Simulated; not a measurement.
**MoS₂ under strain**

Computed with DFT PBEsol, scalar-relativistic, plane waves, PAW. Run with 420 eV cutoff, 12×12×2 k-mesh, Gaussian smearing of 0.02 eV, no spin polarisation.

Reference structure (relaxed):

```xyz
9
Lattice="3.1431 0.0000 0.0000 -1.5715 2.7220 0.0000 0.0000 0.0000 18.8552" Properties=species:S:1:pos:R:3 pbc="T T T"
Mo    0.0000    0.0000    0.0044
Mo    1.5715    0.9073    6.2894
Mo    0.0000    1.8147   12.5745
S     0.0000    1.8147    4.7311
S     1.5715    0.9073    1.5622
S     0.0000    0.0000   11.0161
S     0.0000    1.8147    7.8472
S     1.5715    0.9073   17.3012
S     0.0000    0.0000   14.1323
```

Deformation: all cell vectors scaled alike, the atoms relaxed, all within the symmetry that the strain leaves. Energies are extrapolated to zero smearing. Gaps are Kohn–Sham gaps over the whole zone.

```tsv
strain (%)	ΔE (meV/atom)	a (Å)	b (Å)	c (Å)	gap (eV)
-3.0	33.2	3.049	3.049	18.290	0.84
-2.0	14.3	3.080	3.080	18.478	0.90
-1.0	3.5	3.112	3.112	18.667	0.95
+0.0	0.0	3.143	3.143	18.855	0.99
+1.0	3.3	3.175	3.175	19.044	1.01
+2.0	12.8	3.206	3.206	19.232	0.84
+3.0	28.0	3.237	3.237	19.421	0.68
```

Task: What stiffness (1/V) d²E/dε² at zero strain does a cubic fit over all points give?

Result: A cubic fit gives (1/V) d²E/dε² = 608 GPa at zero strain (nine times the bulk modulus at fixed shape).

Task: How fast does the gap move with strain on either side?

Result: 40 meV per percent on the compressed side and 19 meV per percent on the stretched side.

Cost: 7 runs of about 9.5 core-minutes in all, on Arm Neoverse V2 (shared hosts).